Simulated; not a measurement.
The system is MgS3.

```xyz
4
Lattice="4.2306 0.0000 0.0000 0.0000 4.8304 0.0000 0.0000 0.0000 3.6644" Properties=species:S:1:pos:R:3 pbc="T T T"
S     2.1153    2.4152    2.3992
S     0.0000    0.0000    1.2652
S     2.1153    0.0000    2.0406
Mg    0.0000    2.4152    0.4025
```

The cell comes from a database or a generator and needn't be the stable form of this composition.

| Quantity | Value |
| --- | --- |
| Program | unnamed code |
| Task | relaxation of cell and atoms |
| Functional | HSE06 |
| Potentials or basis | built-in PAW |
| Cutoff | 420 eV (not typed: the program's choice for these potentials) |
| k mesh | 4 × 4 × 4 |
| Occupations | fermi-dirac, width 0.05 eV |
| Spin | no spin polarisation |

At the start: volume 18.72 Å³/atom.

**Question.** Where does the relaxation end?

**Answer.** It ends after 8 steps and the volume is 18.33 Å³/atom (-2.1 %); space group Pmm2 (No. 25, to 0.05 Å).

Step by step:
| step | energy change (eV) | largest force (eV/Å) | volume (Å³) |
| --- | --- | --- | --- |
| 1 | 0.0000 | 0.5831 | 74.89 |
| 2 | -0.0327 | 1.2368 | 73.20 |
| 3 | -0.1153 | 0.2594 | 73.55 |
| 4 | -0.1217 | 0.0475 | 73.56 |
| 5 | -0.1228 | 0.0240 | 73.18 |
| 6 | -0.1230 | 0.0156 | 73.32 |
| 7 | -0.1231 | 0.0016 | 73.33 |
| 8 | -0.1229 | 0.0016 | 73.33 |

Final structure:
```cif
data_structure
_symmetry_space_group_name_H-M 'P 1'
_symmetry_Int_Tables_number 1
_cell_length_a 4.0722
_cell_length_b 4.9195
_cell_length_c 3.6606
_cell_angle_alpha 90.000
_cell_angle_beta 90.000
_cell_angle_gamma 90.000
_cell_volume 73.33
loop_
_atom_site_label
_atom_site_type_symbol
_atom_site_fract_x
_atom_site_fract_y
_atom_site_fract_z
_atom_site_occupancy
S1 S 0.50000 0.50000 0.63901 1
S2 S 0.00000 0.00000 0.33978 1
S3 S 0.50000 0.00000 0.56933 1
Mg1 Mg 0.00000 0.50000 0.11854 1
```

Caveat: the k mesh is coarse (spacing up to 0.43 Å⁻¹), so the values aren't converged, least of all with exact exchange; the plane-wave basis is chosen anew once the cell has moved, so the energies of steps on either side of that aren't comparable; the PAW data sets come from PBE, with cores solved anew for the run's functional, which leaves a small shift of forces and pressure.

The HSE06 cell relaxation behind this (4 atoms in its input) took 1.9 min (wall time) on one NVIDIA H100 GPU, with 2 threads of AMD EPYC 7R13 (Zen 3). The host was shared with other jobs. The program was a development build.
